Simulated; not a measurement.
# ScCu: squeezing one contact

One table from this session's results is given with a row withheld; the runs are named, their logs left out.

Method: DFT PBE, with the methods named in each step.

### Starting point

The structure is cubic, space group Pm-3m (No. 221). Conventional cell: a = 3.256 Å, b = 3.256 Å, c = 3.256 Å, α = 90.00°, β = 90.00°, γ = 90.00°. Sc (site symmetry m-3m) has 8 Cu at 2.82 Å in its first shell of neighbours. Around Cu (site symmetry m-3m) lie 8 Sc at 2.82 Å.

As a file:

```cif
data_structure
_symmetry_space_group_name_H-M 'P 1'
_symmetry_Int_Tables_number 1
_cell_length_a 3.2560
_cell_length_b 3.2560
_cell_length_c 3.2560
_cell_angle_alpha 90.000
_cell_angle_beta 90.000
_cell_angle_gamma 90.000
_cell_volume 34.52
loop_
_atom_site_label
_atom_site_type_symbol
_atom_site_fract_x
_atom_site_fract_y
_atom_site_fract_z
_atom_site_occupancy
Sc1 Sc 0.50000 0.50000 0.50000 1
Cu1 Cu 0.00000 0.00000 0.00000 1
```

Atoms are numbered in the order of the input: Sc1, Cu2.

The first run:

input.yaml

```yaml
crystal:
  lattice:
    - [3.256, 0.0, 0.0]
    - [0.0, 3.256, 0.0]
    - [0.0, 0.0, 3.256]
  atoms:
    - { symbol: Sc, position: [0.5, 0.5, 0.5] }
    - { symbol: Cu, position: [0.0, 0.0, 0.0] }
kpoints:
  mp_grid: { grid: [9, 9, 9] }
scf:
  occupations: { method: fermi_dirac, width: 0.05 }
hamiltonian:
  xc: pbe
  pseudopotentials: { kind: paw }
output:
  forces: true
  stress: true
  eigenvalues: true
  populations: true
```

Started as:

```console
dft run input.yaml --threads 1 --pin off --max-ram 2048MiB --backend cpu --events-out ev --progress --plain --runs-dir out
```

Steps of the session up to this table: Shortest bond scaled by 1, PAW; Shortest bond scaled by 0.94, PAW; Shortest bond scaled by 0.88, PAW; Shortest bond scaled by 0.82, PAW; Shortest bond scaled by 0.64, PAW; Shortest bond scaled by 0.64, PAW (level accurate).

One table of the session follows, with a row left open; its other results are not shown here.

| method | length (Å) | F from the given length (eV/cell) | force along the bond (eV/Å) | pressure (GPa) | largest force (eV/Å) |
| --- | --- | --- | --- | --- | --- |
| PAW | 1.805 | 3.554 | 11.448 | 33.93 | 11.448 |
| PAW | 2.312 | 0.527 | 2.496 | 7.14 | 2.496 |
| PAW | 2.481 | 0.208 | 1.350 | 3.21 | 1.350 |
| PAW | 2.651 | ? | ? | ? | ? |
| PAW | 2.820 | 0.000 | 0.000 | 0.29 | 0.000 |
| PAW (level accurate) | 1.805 | – | 11.560 | 34.30 | 11.561 |

Estimate the missing values for PAW, 2.651.

**Answer.** F from the given length (eV/cell): 0.048; force along the bond (eV/Å): 0.587; pressure (GPa): 1.00; largest force (eV/Å): 0.587.

Cost: 6 timed runs behind this (inputs of 2 atoms) took 1.1 to 16 s of wall time each (median 3.1 s), on one thread of Intel Xeon 6975P-C (Granite Rapids). The hosts were shared, and the program was a development build.
